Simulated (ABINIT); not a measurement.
TlCl:

```
CELL_PARAMETERS angstrom
0.00000 3.21955 3.21955
3.21955 0.00000 3.21955
3.21955 3.21955 0.00000
ATOMIC_POSITIONS crystal
Tl 0.00000 0.00000 0.00000
Cl 0.50000 0.50000 0.50000
```

The cell comes from a database or a generator and needn't be the stable form of this composition.

```yaml
Program: ABINIT 10.8.3 (patched build)
Task: single point
Functional: PBE
Potentials_or_basis: JTH PAW PBE v2.0
Cutoff: 680 eV
k_mesh: 7 × 7 × 7
Occupations: fermi-dirac, width 0.05 eV
Spin: no spin polarisation
```

On this cell: pressure 0.6 GPa; largest force zero by symmetry; band gap on the k mesh 2.72 eV, direct.

The same run follows on a disturbed copy (atoms moved at random, drawn with an rms of 0.05 Å):

```xyz
2
Lattice="0.0000 3.2196 3.2196 3.2196 0.0000 3.2196 3.2196 3.2196 0.0000" Properties=species:S:1:pos:R:3 pbc="T T T"
Tl   -0.0150   -0.0442    0.0206
Cl    3.2113    3.2214    3.2508
```

Task: What changes?

Result: The energy moves by +0.6 meV/atom; pressure 0.6 GPa; largest force 0.033 eV/Å; band gap on the k mesh 2.72 eV, direct.

Forces on the atoms (eV/Å):
```
Tl   0.007  0.027  0.018
Cl  -0.007 -0.027 -0.018
```

Caveats: spin-orbit coupling is left out, which as a rule narrows the gap of such compounds by several tenths of an eV; an odd mesh through Γ misses points on the zone boundary, where band edges often lie.

Timing: of two timed runs behind this (PBE single point; inputs of 2 atoms), the shorter took 27 s of wall time and the longer 3.1 min, on one thread of Intel Xeon 6975P-C (Granite Rapids). Launch command: `abinit run.abi > log 2>&1`. The hosts were shared, so the times are rough.
